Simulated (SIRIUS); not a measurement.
The system is Al2O3.

```
Al O
1.0
     2.88432    0.00000    0.00000
    -1.44216    2.49790    0.00000
     0.00000    0.00000    9.33675
Al O
2 3
Direct
  0.00000 0.00000 0.85001
  0.00000 0.00000 0.14999
  0.33333 0.66667 0.77768
  0.66667 0.33333 0.00000
  0.33333 0.66667 0.22232
```

Measurements of this composition are mostly on another form, of space group No. 167.

| Item | Value |
| --- | --- |
| Program | SIRIUS 7.10.0 |
| Task | single point |
| Functional | PBE |
| Potentials or basis | PseudoDojo 0.4.1 PBE standard (scalar relativistic) |
| Cutoff | 1152 eV |
| Density cutoff | 4606 eV |
| k mesh | 11 × 11 × 3 |
| Occupations | fermi-dirac, width 0.05 eV |
| Spin | no spin polarisation |

On this cell: pressure -0.5 GPa; largest force 0.051 eV/Å; band gap on the k mesh 4.79 eV.

The same run follows on a disturbed copy (atoms moved at random, drawn with an rms of 0.05 Å):

```xyz
5
Lattice="2.8843 0.0000 0.0000 -1.4422 2.4979 0.0000 0.0000 0.0000 9.3368" Properties=species:S:1:pos:R:3 pbc="T T T"
Al   -0.0219   -0.0111    7.9919
Al   -0.0046    0.0237    1.3891
O    -0.0547    1.6683    7.2908
O     1.4205    0.8351   -0.0178
O     0.0067    1.6921    2.0645
```

Q: What does the disturbed cell give?

A: The energy moves by +9.4 meV/atom; pressure 0.3 GPa; largest force 1.304 eV/Å; band gap on the k mesh 4.60 eV.

Forces in eV/Å, atoms in the order of the input:
```
Al  -0.543  0.219 -1.165
Al   0.211  0.084  0.373
O    0.590 -0.245  0.287
O   -0.024  0.035  0.652
O   -0.234 -0.094 -0.145
```

Stress tensor (GPa, compression positive):
```
-0.66 -0.58 -1.59
-0.58 -1.14  0.31
-1.59  0.31  2.75
```

Caveats: an odd mesh through Γ misses points on the zone boundary, where band edges often lie.

Run times: of two timed runs behind this (PBE single point; inputs of 5 atoms), the shorter took 2 min of wall time and the longer 11 min, on one thread of Arm Neoverse V1. The hosts were shared with other jobs, which can slow a run.
